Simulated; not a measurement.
Ga on an In site in In2O3

All numbers are calculated (PBEsol, no spin polarisation, no spin-orbit coupling; PAW set soft_2, 420 eV, k-mesh 2×2×2 shifted by half a step), not measured.

The relaxed host crystal (Kohn–Sham gap 1.11 eV):

```
In O
1.0
     2.75622    1.59130    4.84570
    -2.75622    1.59130    4.84570
     0.00000   -3.18261    4.84570
In O
4 6
Cartesian
  0.0000 0.0000 9.3409
  0.0000 0.0000 12.4648
  0.0000 0.0000 5.1962
  0.0000 0.0000 2.0723
  -1.9408 -0.1789 6.0571
  0.8154 1.7702 6.0571
  1.1253 -1.5913 6.0571
  1.9408 0.1789 8.4800
  -1.1253 1.5913 8.4800
  -0.8154 -1.7702 8.4800
```

Supercell of 40 atoms, rows of the matrix [[-1,1,1],[1,-1,1],[1,1,-1]] times the cell vectors; Ga on an In site at (0.643, 0.643, 0.643) in fractions of the cell above. Atoms are relaxed at the host's cell.

Distances from the Ga atom (Å), by shell of the perfect crystal:

| shell | perfect crystal | relaxed, charge 0 |
| --- | --- | --- |
| 3 O | 2.13 | 1.99 |
| 3 O | 2.26 | 2.15 |
| 1 In | 3.12 | 3.06 |
| 3 In | 3.26 | 3.20 |

| charge | gap of the cell on the mesh (eV) | carriers |
| --- | --- | --- |
| 0 | 2.48 | none in the bands |

On this mesh the host's own supercell has a gap of 2.53 eV.

Formation energy of the neutral defect: -0.34 eV, taking atoms from and to the elements' standard states (no corrections for gases), so it belongs to those chemical potentials alone.

A negative value doesn't mean that the atoms enter by themselves: with the elements as reservoirs, compounds of them would form first.

Relaxed cell at charge 0:

```
In2O3 Ga_In charge 0
1.0
    -5.5124   -3.1826    4.8457
     5.5124   -3.1826    4.8457
     0.0000    6.3652    4.8457
Ga In O
1 15 24
Direct
  0.6455 0.6455 0.6455
  0.1429 0.1429 0.6440
  0.1429 0.6440 0.1429
  0.6440 0.1429 0.1429
  0.8557 0.8557 0.8557
  0.3617 0.3611 0.8548
  0.3611 0.8548 0.3617
  0.8548 0.3617 0.3611
  0.3574 0.3574 0.3574
  0.8545 0.8548 0.3619
  0.8548 0.3619 0.8545
  0.3619 0.8545 0.8548
  0.1423 0.1423 0.1423
  0.6414 0.6430 0.1420
  0.6430 0.1420 0.6414
  0.1420 0.6414 0.6430
  0.6018 0.2487 0.3975
  0.1034 0.7508 0.3995
  0.1005 0.2526 0.8976
  0.6048 0.7417 0.8907
  0.2487 0.3975 0.6018
  0.7417 0.8907 0.6048
  0.7508 0.3995 0.1034
  0.2526 0.8976 0.1005
  0.3975 0.6018 0.2487
  0.8976 0.1005 0.2526
  0.8907 0.6048 0.7417
  0.3995 0.1034 0.7508
  0.4157 0.7401 0.6037
  0.8969 0.2468 0.6023
  0.8961 0.7482 0.1036
  0.3988 0.2521 0.1003
  0.6037 0.4157 0.7401
  0.1036 0.8961 0.7482
  0.1003 0.3988 0.2521
  0.6023 0.8969 0.2468
  0.7401 0.6037 0.4157
  0.2521 0.1003 0.3988
  0.2468 0.6023 0.8969
  0.7482 0.1036 0.8961
```

Caveats: semilocal functionals make gaps too small, which shifts levels too; small supercell, so energies and levels can be off by tenths of an eV; the atoms kept the symmetry of the start, so a distorted state could lie lower.

Gallium draws its oxygen neighbours inward, the short bonds from 2.13 to 1.99 Å and the long ones from 2.26 to 2.15 Å, while the nearest indium atoms move much less. This is a size effect: Ga and In share a group and the oxidation state +3, but Ga³⁺ is the smaller ion. The two unequal sets of bonds survive, and the surrounding lattice probably keeps both somewhat longer than gallium would prefer.

Equal valence also explains why the neutral substitution leaves no carriers in the bands, so it gives no support to gallium as a donor or acceptor here. The negative formation energy describes an exchange of gallium for indium metal in which no oxygen is transferred; it suggests that the stronger Ga–O bonding outweighs the strain.

The slight narrowing from 2.53 to 2.48 eV runs against the widening known for Ga-rich alloys. However, the mesh evidently misses the host's band extrema, given its gap of 1.11 eV, so the shift of the true gap remains undetermined.

Time and hardware: 4 of the runs behind this (inputs of 10 to 40 atoms) needed 3.4 to 39 s of wall time each, on 8 threads of Arm Neoverse V2. Among them: PBEsol single point (40 atoms), 3.4 s; PBEsol cell relaxation (10 atoms), 11 s; PBEsol relaxation (40 atoms), 39 s. Launch command: `dft run input.yaml --threads 8 --pin off --max-ram 16384MiB --backend cpu --events-out ev --progress --plain --runs-dir out`. The times give a sense of scale, and aren't a controlled comparison. The machines were shared, so the times are rough. The program was a development build.
